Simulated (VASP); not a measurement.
LuCuS2: single point with PBE

LuCuS2:

```xyz
4
Lattice="3.8300 0.0000 0.0000 -1.9150 3.3168 0.0000 0.0000 0.0000 6.0658" Properties=species:S:1:pos:R:3 pbc="T T T"
Lu   -0.0141    2.1899   -0.0102
Cu    1.9182    1.1220    2.4425
S     0.0298    0.0234    1.5803
S     1.9143    1.1417    4.6818
```

The cell comes from a database or a generator and needn't be the stable form of this composition.

The cell isn't the ideal one: atoms moved at random, drawn with an rms of 0.05 Å.

| Property | Result |
| --- | --- |
| Program | VASP 6.6.1 |
| Task | single point |
| Functional | PBE |
| Potentials or basis | VASP PAW PBE potentials, release 64 (Lu, Cu, S) |
| Cutoff | 520 eV |
| k mesh | 8 × 8 × 5 |
| Occupations | fermi-dirac, width 0.05 eV |
| Spin | no spin polarisation |

| Property | Result |
| --- | --- |
| Pressure | 3.0 GPa |
| Largest force | 0.396 eV/Å |
| Band gap on the k mesh | 1.43 eV, indirect (least direct gap 1.95 eV) |

Forces in eV/Å, atoms in the order of the input:
```
Lu   0.134  0.312  0.202
Cu   0.053  0.012 -0.320
S   -0.164 -0.080  0.349
S   -0.023 -0.245 -0.231
```

Stress tensor (GPa, compression positive):
```
 3.24  0.14 -0.10
 0.14  2.35  0.48
-0.10  0.48  3.45
```

Levels at points of the mesh, in eV from the valence-band top:
| k point | band 20 | band 21 | band 22 | band 23 | band 24 | band 25 | band 26 | band 27 | band 28 | band 29 |
| --- | --- | --- | --- | --- | --- | --- | --- | --- | --- | --- |
| (0.00, 0.00, 0.00) | -1.98 | -1.97 | -0.17 | -0.06 | 0.00 | 1.95 | 2.70 | 2.76 | 2.80 | 4.31 |
| (0.50, 0.00, 0.00) | -2.07 | -1.86 | -1.81 | -1.64 | -1.23 | 1.58 | 4.19 | 4.61 | 4.93 | 5.43 |
| (0.00, 0.50, 0.00) | -2.05 | -1.84 | -1.82 | -1.63 | -1.20 | 1.57 | 4.15 | 4.74 | 4.95 | 5.48 |
| (0.50, 0.50, 0.00) | -2.03 | -1.84 | -1.80 | -1.63 | -1.18 | 1.56 | 4.08 | 4.59 | 4.94 | 5.47 |

It took 13 min on 1 thread of Intel(R) Xeon(R) Platinum 8375C CPU @ 2.90GHz (Ice Lake), with other jobs on the host, peak memory 0.5 GiB.

Caveat: spin-orbit coupling is left out, which moves the levels of the heavy elements; an odd mesh through Γ misses points on the zone boundary, where band edges often lie.
